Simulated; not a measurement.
AlAs under changes of volume

One of the cells (22.675 Å³/atom); the others are scaled copies at fixed shape and fractional positions:

```xyz
2
Lattice="0.0000 2.8304 2.8304 2.8304 0.0000 2.8304 2.8304 2.8304 0.0000" Properties=species:S:1:pos:R:3 pbc="T T T"
As    4.2456    4.2456    4.2456
Al    0.0000    0.0000    0.0000
```

| Quantity | Value |
| --- | --- |
| Program | unnamed code |
| Functional | HSE06 |
| Potentials or basis | built-in PAW |
| Cutoff | 420 eV (not typed: the program's choice for these potentials) |
| k mesh | 4 × 4 × 4 |
| Occupations | fermi-dirac, width 0.05 eV |
| Spin | no spin polarisation |

| volume (Å³/atom) | energy over the lowest point (meV/atom) | pressure (GPa) | gap on the mesh (eV) |
| --- | --- | --- | --- |
| 21.314 | 34.03 | 6.8 | 1.98 |
| 21.768 | ? | ? | ? |
| 22.221 | 6.84 | 2.9 | 2.06 |
| 22.675 | 1.12 | 1.2 | 2.09 |
| 23.128 | 0.00 | -0.4 | 2.12 |
| 23.582 | 2.99 | -1.7 | 2.15 |
| 24.035 | 9.71 | -3.0 | 2.18 |

Q: What does the run at 21.768 Å³/atom give?

A: Energy over the lowest point 17.65 meV/atom; pressure 4.8 GPa; gap on the mesh 2.02 eV.

Worked out: A Birch-Murnaghan fit of order 3 (a polynomial in V^(-2/3)) to the other rows has its minimum at 23.02 Å³/atom with B0 = V·E''(V) = 76 GPa and B' = 4.2. It gives 17.61 meV/atom at 21.768 Å³/atom, against the run's 17.65, and -dE/dV = 4.8 GPa, against 4.8. A straight line through the other rows of the gap, of slope 1.64 eV per unit of ln V, gives 2.02 eV, against the run's 2.02.

Energies are extrapolated to zero smearing.

Caveats: all runs use coarse meshes; the PAW data sets come from PBE, with cores solved anew for the run's functional, which leaves a small shift of forces and pressure; the thresholds are loose for stress.

A mesh can miss the band edges. Spin-orbit coupling on As is left out.

Cost: 7 timed runs behind this (HSE06 single point; inputs of 2 atoms) took 6.2 to 6.9 s of wall time each (median 6.5 s), on 2 threads of Arm Neoverse V2. Launch command: `dft run input.yaml --threads 2 --pin off --max-ram 5632MiB --backend cpu --events-out ev --progress --plain --runs-dir out`. The hosts were shared, and the program was a development build.
